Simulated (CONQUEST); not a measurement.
# ZnS (F-43m) in CONQUEST: equation of state

Aim: energy against volume of ZnS in PBEsol, for its equilibrium volume and stiffness.

Program: CONQUEST 1.3. These are calculated values, not measurements. Logs are shortened: lines on timing, memory, paths and dates and some standing lists are left out, and cuts for length are marked.

**The experiment to reproduce.**

“Electronic, vibrational, and thermodynamic properties of ZnS (zincblende and rocksalt structure)”, 2009, arxiv:0911.5022 quotes, for a bulk crystal of ZnS: bulk modulus 76.9 GPa.

How close the calculation comes is told below.

## 1. The crystal as given

The structure is cubic, space group F-43m (No. 216). The conventional cell has a = 5.404 Å, b = 5.404 Å, c = 5.404 Å, α = 90.00°, β = 90.00°, γ = 90.00°. Zn (site symmetry -43m) is surrounded by 4 S at 2.34 Å. S (site symmetry -43m) has 4 Zn at 2.34 Å as nearest neighbours.

## 2. Equation of state, PBEsol, 18.54 Å³/atom (volume scaled by 0.94)

Conquest_input reads:

```
IO.Title ZnS
IO.Coordinates coords.dat
IO.FractionalAtomicCoords T
IO.Iprint 2
IO.Iprint_init 1
General.NumberOfSpecies 2
General.PseudopotentialType hamann
AtomMove.TypeOfRun static
AtomMove.FullStress T
Grid.PointsAlongX 36
Grid.PointsAlongY 36
Grid.PointsAlongZ 60
DM.SolutionMethod diagon
Diag.MPMesh T
Diag.GammaCentred T
Diag.MPMeshX 7
Diag.MPMeshY 7
Diag.MPMeshZ 5
Diag.kT 0.00183747
minE.SCTolerance 1e-6
SC.MaxIters 100
IO.AtomChargeOutput T
%block ChemicalSpeciesLabel
1 65.390 Zn
2 32.070 S
%endblock
```

coords.dat reads:

```
    7.0736216611     0.0000000000     0.0000000000
    0.0000000000     7.0736216611     0.0000000000
    0.0000000000     0.0000000000    10.0036116870
4
  0.0000000000   0.5000000000   0.2500000000 1 T T T
  0.5000000000   0.0000000000   0.7500000000 1 T T T
  0.0000000000   0.0000000000   0.0000000000 2 T T T
  0.5000000000   0.5000000000   0.5000000000 2 T T T
```

Potentials or basis: PseudoDojo NC PBEsol, DZP, grid of 36 × 36 × 60 points.

On the command line:

```console
OMP_NUM_THREADS=1 Conquest
```

Output:

```text
Simulation cell dimensions:     7.0736 a0 x     7.0736 a0 x    10.0036 a0

      Atomic coordinates (a0)
         Atom         X         Y         Z  Species
            1    0.0000    3.5368    2.5009        1
            2    3.5368    0.0000    7.5027        1
            3    0.0000    0.0000    0.0000        2
            4    3.5368    3.5368    5.0018        2

         Monkhorst-Pack mesh:   7 x   7 x   5 gamma-centred
        This calculation includes non-local pseudopotentials,
         with a maximum core radius of      6.25288158

    Job title: ZnS
    Job to be run: static calculation

    Ground state search:
      Support functions represented with PAO basis
      1:1 PAO to SF mapping
      Non-spin-polarised electrons
      Solving for the K matrix using diagonalisation
      Using Fermi-Dirac smearing

    Integration grid size:     36 x   36 x   60

    Integration grid spacing:  0.196 a0 x 0.196 a0 x 0.167 a0

    Number of species:  2
    --------------------------------------------------------
    |   #  mass (au)  Charge (e)  SF Rad (a0)  NSF  Label  |
    --------------------------------------------------------
    |   1     65.390      20.000        6.484   19  Zn     |
    |   2     32.070       6.000        6.288   13  S      |
    --------------------------------------------------------
          SCF tolerance:                 0.00000100
          SCF iterations:               100

    LibXC version:  6. 2. 2
    Using the GGA functional Perdew, Burke & Ernzerhof SOL
    Using the GGA functional Perdew, Burke & Ernzerhof SOL

           radial cut-off to be used is taken to be max PAO cut-off radius for this species:    6.252882

           greatest ang. mom. for making density from PAOs:  2

           radial cut-off to be used is taken to be max PAO cut-off radius for this species:    6.083497

           greatest ang. mom. for making density from PAOs:  2
    Minimum blocs/proc is     1215. Maximum blocs/proc is     1215
    set_atom_dens: In set_atomic_density, electrons :      52.000000000000
 matrix_size & matrix_size_padH =           64          64

    Screened ion int: energy:    -376.762901610661 Ha

    new_SC_potl: Starting.  Tolerance:  0.10000E-05

    PulayMixSC: Starting Pulay mixing, A_up =  0.500 A_dn =  0.500
    PulayMixSC: Spin non-polarised calculation.
          Harris-Foulkes Energy            :      -439.970945920205168 Ha
          (TS=0 as O(N) or entropic contribution is negligible)
          DFT Total Energy                 :      -439.888769572085607 Ha
          Total number of electrons        :        51.999999999999247
    PulayMixSC: Pulay iteration     1 residual:              0.22149E-02
          Harris-Foulkes Energy            :      -439.936368934395659 Ha
          (TS=0 as O(N) or entropic contribution is negligible)
          DFT Total Energy                 :      -439.934069780617790 Ha
          Total number of electrons        :        52.000015870130483
    PulayMixSC: Pulay iteration     2 residual:              0.85986E-03
          Harris-Foulkes Energy            :      -439.935287202440975 Ha
          (TS=0 as O(N) or entropic contribution is negligible)
          DFT Total Energy                 :      -439.935180764357483 Ha
          Total number of electrons        :        52.000023077328336
    PulayMixSC: Pulay iteration     3 residual:              0.40423E-03
          Harris-Foulkes Energy            :      -439.935186571712620 Ha
          (TS=0 as O(N) or entropic contribution is negligible)
          DFT Total Energy                 :      -439.935185879796222 Ha
          Total number of electrons        :        52.000032779840822
    PulayMixSC: Pulay iteration     4 residual:              0.11303E-04
          Harris-Foulkes Energy            :      -439.935186209409267 Ha
          (TS=0 as O(N) or entropic contribution is negligible)
          DFT Total Energy                 :      -439.935186176095215 Ha
          Total number of electrons        :        52.000032753054512
    PulayMixSC: Pulay iteration     5 residual:              0.34935E-05
          Harris-Foulkes Energy            :      -439.935186181715324 Ha
          (TS=0 as O(N) or entropic contribution is negligible)
          DFT Total Energy                 :      -439.935186180942083 Ha
          Total number of electrons        :        52.000032783009480
    PulayMixSC: Pulay iteration     6 residual:              0.35391E-06
    PulayMixSC: Reached SCF tolerance of  0.35391E-06 after      6 iterations
      | Number of electrons      =        52.000033
      |* band energy as 2Tr[K.H] =       -71.365495778340772 Ha
      |  screened ion-ion energy =      -376.762901610661174 Ha
      |  Ha correction           =         2.574581774430166 Ha
      |  XC correction           =         5.618634568328538 Ha
      |* Harris-Foulkes energy   =      -439.935186181715324 Ha
      |* DFT total energy        =      -439.935186180942083 Ha
      |  estimated accuracy      =        -0.000000000773241 Ha

    force: Forces on atoms (Ha/a0)
    force:  Atom   X              Y              Z
    force:     1   0.0000000000  -0.0000000000  -0.0000000000
    force:     2  -0.0000000000   0.0000000000  -0.0000000000
    force:     3  -0.0000000000  -0.0000000000   0.0000000000
    force:     4   0.0000000000   0.0000000000  -0.0000000000

    force: Maximum force :        0.00000000(Ha/a0) on atom         2 in z direction
    force: Force Residual:        0.00000000 Ha/a0
    force: Total stress:         -5.42362675     0.00000000     0.00000000 GPa
                             0.00000000    -5.42362675     0.00000000
                             0.00000000     0.00000000    -5.64689249
    force: Average pressure:      5.49804866 GPa

    force: Finished force
    get_E_and_F: Change in energy during last step of electronic optimisation:  0.27694E-07

    BIBLIOGRAPHY: Please consider citing the following references in the conquest.bib file

    CONQUEST:         Bowler2002pt, Miyazaki2004, Nakata2020
    Basis:            Bowler2019
    DM:               Bowler:2006xr
    Pseudopotentials: Hamann2013, Bowler2019
    XC references from LibXC:
```

Run time: 23 s. Hardware: 1 thread of Intel Xeon 6975P-C (Granite Rapids), shared host; peak memory 0.46 GiB.

Results:

| Item | Value |
| --- | --- |
| Free energy | -11971.2463 eV |
| Pressure | 5.5 GPa |
| Band gap on the k mesh | 2.56 eV |
| Mulliken charges | Zn +0.17; S -0.17 e |

Caveat: Mulliken charges move with the basis; an odd mesh through Γ misses points on the zone boundary, where band edges often lie; the basis of atomic orbitals isn't converged, which shifts pressures, moduli and gaps; the run breaks the cell's symmetry a little.

## 3. Equation of state, PBEsol, 18.94 Å³/atom (volume scaled by 0.96)

Conquest_input is that of step 2.

coords.dat reads:

```
    7.1234375395     0.0000000000     0.0000000000
    0.0000000000     7.1234375395     0.0000000000
    0.0000000000     0.0000000000    10.0740619778
4
  0.0000000000   0.5000000000   0.2500000000 1 T T T
  0.5000000000   0.0000000000   0.7500000000 1 T T T
  0.0000000000   0.0000000000   0.0000000000 2 T T T
  0.5000000000   0.5000000000   0.5000000000 2 T T T
```

Potentials or basis: PseudoDojo NC PBEsol, DZP, grid of 36 × 36 × 60 points.

On the command line:

```console
OMP_NUM_THREADS=1 Conquest
```

It took 23 s on 1 thread of Intel Xeon 6975P-C (Granite Rapids), shared host; peak memory 0.46 GiB.

It converged, with:

- Free energy: -11971.2920 eV
- Pressure: 3.8 GPa
- Band gap on the k mesh: 2.44 eV
- Mulliken charges: Zn +0.18; S -0.18 e

Caveat: Mulliken charges move with the basis; an odd mesh through Γ misses points on the zone boundary, where band edges often lie; the basis of atomic orbitals isn't converged, which shifts pressures, moduli and gaps; the run breaks the cell's symmetry a little.

## 4. Equation of state, PBEsol, 19.33 Å³/atom (volume scaled by 0.98)

Conquest_input is that of step 3.

coords.dat reads:

```
    7.1725662474     0.0000000000     0.0000000000
    0.0000000000     7.1725662474     0.0000000000
    0.0000000000     0.0000000000    10.1435404628
4
  0.0000000000   0.5000000000   0.2500000000 1 T T T
  0.5000000000   0.0000000000   0.7500000000 1 T T T
  0.0000000000   0.0000000000   0.0000000000 2 T T T
  0.5000000000   0.5000000000   0.5000000000 2 T T T
```

On the command line:

```console
OMP_NUM_THREADS=1 Conquest
```

It took 23 s on 1 thread of Intel Xeon 6975P-C (Granite Rapids), shared host; peak memory 0.47 GiB.

The run converged. Its results:

| Item | Value |
| --- | --- |
| Free energy | -11971.3207 eV |
| Pressure | 2.1 GPa |
| Band gap on the k mesh | 2.33 eV |
| Mulliken charges | Zn +0.19; S -0.19 e |

Caveat: Mulliken charges move with the basis; an odd mesh through Γ misses points on the zone boundary, where band edges often lie; the basis of atomic orbitals isn't converged, which shifts pressures, moduli and gaps; the run breaks the cell's symmetry a little.

## 5. Equation of state, PBEsol, 19.73 Å³/atom

Conquest_input is that of step 4.

coords.dat reads:

```
    7.2210310030     0.0000000000     0.0000000000
    0.0000000000     7.2210310030     0.0000000000
    0.0000000000     0.0000000000    10.2120799775
4
  0.0000000000   0.5000000000   0.2500000000 1 T T T
  0.5000000000   0.0000000000   0.7500000000 1 T T T
  0.0000000000   0.0000000000   0.0000000000 2 T T T
  0.5000000000   0.5000000000   0.5000000000 2 T T T
```

On the command line:

```console
OMP_NUM_THREADS=1 Conquest
```

Run time: 25 s. Hardware: 1 thread of Intel Xeon 6975P-C (Granite Rapids), shared host; peak memory 0.47 GiB.

Results (log left out):

```
Free energy            : -11971.3339 eV
Pressure               : 0.6 GPa
Band gap on the k mesh : 2.22 eV
Mulliken charges       : Zn +0.20; S -0.20 e
```

Caveat: Mulliken charges move with the basis; an odd mesh through Γ misses points on the zone boundary, where band edges often lie; the basis of atomic orbitals isn't converged, which shifts pressures, moduli and gaps; the run breaks the cell's symmetry a little.

## 6. Equation of state, PBEsol, 20.12 Å³/atom (volume scaled by 1.02)

Conquest_input is that of step 5.

coords.dat reads:

```
    7.2688537941     0.0000000000     0.0000000000
    0.0000000000     7.2688537941     0.0000000000
    0.0000000000     0.0000000000    10.2797116172
4
  0.0000000000   0.5000000000   0.2500000000 1 T T T
  0.5000000000   0.0000000000   0.7500000000 1 T T T
  0.0000000000   0.0000000000   0.0000000000 2 T T T
  0.5000000000   0.5000000000   0.5000000000 2 T T T
```

Potentials or basis: PseudoDojo NC PBEsol, DZP, grid of 36 × 36 × 60 points.

On the command line:

```console
OMP_NUM_THREADS=1 Conquest
```

Wall time 23 s (1 thread of Intel Xeon 6975P-C (Granite Rapids), shared host); peak memory 0.45 GiB.

Results (log left out):

```
Free energy            : -11971.3311 eV
Pressure               : -1.1 GPa
Band gap on the k mesh : 2.11 eV
Mulliken charges       : Zn +0.21; S -0.21 e
```

Caveat: Mulliken charges move with the basis; an odd mesh through Γ misses points on the zone boundary, where band edges often lie; the basis of atomic orbitals isn't converged, which shifts pressures, moduli and gaps; the run breaks the cell's symmetry a little.

## 7. Equation of state, PBEsol, 20.52 Å³/atom (volume scaled by 1.04)

Conquest_input is that of step 6.

coords.dat reads:

```
    7.3160554660     0.0000000000     0.0000000000
    0.0000000000     7.3160554660     0.0000000000
    0.0000000000     0.0000000000    10.3464648617
4
  0.0000000000   0.5000000000   0.2500000000 1 T T T
  0.5000000000   0.0000000000   0.7500000000 1 T T T
  0.0000000000   0.0000000000   0.0000000000 2 T T T
  0.5000000000   0.5000000000   0.5000000000 2 T T T
```

On the command line:

```console
OMP_NUM_THREADS=1 Conquest
```

Wall time 25 s (1 thread of Intel Xeon 6975P-C (Granite Rapids), shared host); peak memory 0.43 GiB.

It converged, with:

```yaml
Free_energy: -11971.3143 eV
Pressure: -2.3 GPa
Band_gap_on_the_k_mesh: 2.01 eV
Mulliken_charges: Zn +0.22; S -0.22 e
```

Caveat: Mulliken charges move with the basis; an odd mesh through Γ misses points on the zone boundary, where band edges often lie; the basis of atomic orbitals isn't converged, which shifts pressures, moduli and gaps; the run breaks the cell's symmetry a little.

## 8. Equation of state, PBEsol, 20.91 Å³/atom (volume scaled by 1.06)

Conquest_input is that of step 7.

coords.dat reads:

```
    7.3626558017     0.0000000000     0.0000000000
    0.0000000000     7.3626558017     0.0000000000
    0.0000000000     0.0000000000    10.4123676887
4
  0.0000000000   0.5000000000   0.2500000000 1 T T T
  0.5000000000   0.0000000000   0.7500000000 1 T T T
  0.0000000000   0.0000000000   0.0000000000 2 T T T
  0.5000000000   0.5000000000   0.5000000000 2 T T T
```

On the command line:

```console
OMP_NUM_THREADS=1 Conquest
```

Run time: 22 s. Hardware: 1 thread of Intel Xeon 6975P-C (Granite Rapids), shared host; peak memory 0.43 GiB.

Results (log left out):

| Property | Result |
| --- | --- |
| Free energy | -11971.2859 eV |
| Pressure | -3.4 GPa |
| Band gap on the k mesh | 1.92 eV |
| Mulliken charges | Zn +0.23; S -0.23 e |

Caveat: Mulliken charges move with the basis; an odd mesh through Γ misses points on the zone boundary, where band edges often lie; the basis of atomic orbitals isn't converged, which shifts pressures, moduli and gaps.

## 9. Equation of state, PBEsol

Potentials or basis: PseudoDojo NC PBEsol, DZP, grid of 36 × 36 × 60 points.

No new run: the results of the series are fitted here.

What came out:

| Item | Value |
| --- | --- |
| Equilibrium volume | 19.86 Å³/atom |
| Bulk modulus | 74 GPa |
| Pressure derivative of the bulk modulus | 2.8 (rough: it moves with the points fitted) |

Energy against volume, from the lowest point:
```tsv
volume (Å³/atom)	energy (meV/atom)
18.543	21.90
18.938	10.46
19.332	3.28
19.727	0.00
20.121	0.69
20.516	4.89
20.910	11.99
```

Caveat: the DZP basis gives volumes some 2 % larger than converged bases do, and moduli off by several per cent; the basis of atomic orbitals isn't converged, which shifts pressures, moduli and gaps.

## 10. Against experiment

Step 9. Against the measured bulk modulus of ZnS, 76.9 GPa (quoted in “Electronic, vibrational, and thermodynamic properties of ZnS (zincblende and rocksalt structure)”, 2009, arxiv:0911.5022), the calculated 74 GPa is off by -3.3 %. The fit is for a static lattice scaled at fixed shape and fixed fractional positions.
